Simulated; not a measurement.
A (001) slab of InGaAs2 (P-4m2 (No. 115)), 8 planes, outer planes As (top) and Ga (bottom), with 8 atoms (In2Ga2As4) in a surface cell of A = 17.716 Å², as cut from the bulk:

```yaml
crystal:
  lattice:
    - [4.20908, 0.00000, 0.00000]
    - [0.00000, 4.20908, 0.00000]
    - [0.00000, 0.00000, 25.61517]
  atoms:
    - { symbol: Ga, position: [0.50000, 0.50000, 0.29280] }
    - { symbol: As, position: [0.00000, 0.50000, 0.34684] }
    - { symbol: In, position: [0.00000, 0.00000, 0.40991] }
    - { symbol: As, position: [0.50000, 0.00000, 0.47298] }
    - { symbol: Ga, position: [0.50000, 0.50000, 0.52702] }
    - { symbol: As, position: [0.00000, 0.50000, 0.58106] }
    - { symbol: In, position: [0.00000, 0.00000, 0.64413] }
    - { symbol: As, position: [0.50000, 0.00000, 0.70720] }
```

Theory: DFT PBE, scalar-relativistic, plane waves, PAW. Plane waves to 420 eV, a k mesh through Γ of 8×8×1 on the computed 8-atom cell and Gaussian smearing (0.10 eV); no spin polarisation. The cell repeats along c with a dipole correction in the vacuum.

Against the same 8 atoms in the bulk, the slab as cut lies 3.142 eV higher and the relaxed slab 3.105 eV higher.

Q: Work out the surface energy before and after relaxation.

A: The slab has two faces, so γ = (E_slab − N·E_bulk)/(2A), the mean of both. As cut: 3.142/(2 × 17.716) = 0.0887 eV/Å², and 1 eV/Å² = 16.02 J/m², so γ = 1.42 J/m². Relaxed: 3.105/(2 × 17.716) = 0.0876 eV/Å² = 1.40 J/m². Relaxation recovers 1.2 % of the cost of cutting.

Q: What is the ideal work of this cut, per area?

A: Griffith's ideal work is 2γ: 2.84 J/m² if the new faces stay rigid, 2.81 J/m² if they relax. Other cuts parallel to this plane can cost less. One thickness was run, 8 planes, so γ can still shift with it.

Wall times, where recorded: PBE single point (2 runs, 4 to 8 atoms), 20 to 54 s each; PBE cell relaxation (4 atoms), 80 s; PBE relaxation (8 atoms), 3.6 min. They ran on one thread of Arm Neoverse V2 or Intel Xeon 6975P-C (Granite Rapids). Launch command: `dft run input.yaml --threads 1 --pin off --max-ram 2560MiB --backend cpu --events-out ev --progress --plain --runs-dir out`. This isn't a like-for-like benchmark. The hosts were shared, so the times are rough. The program was a development build.
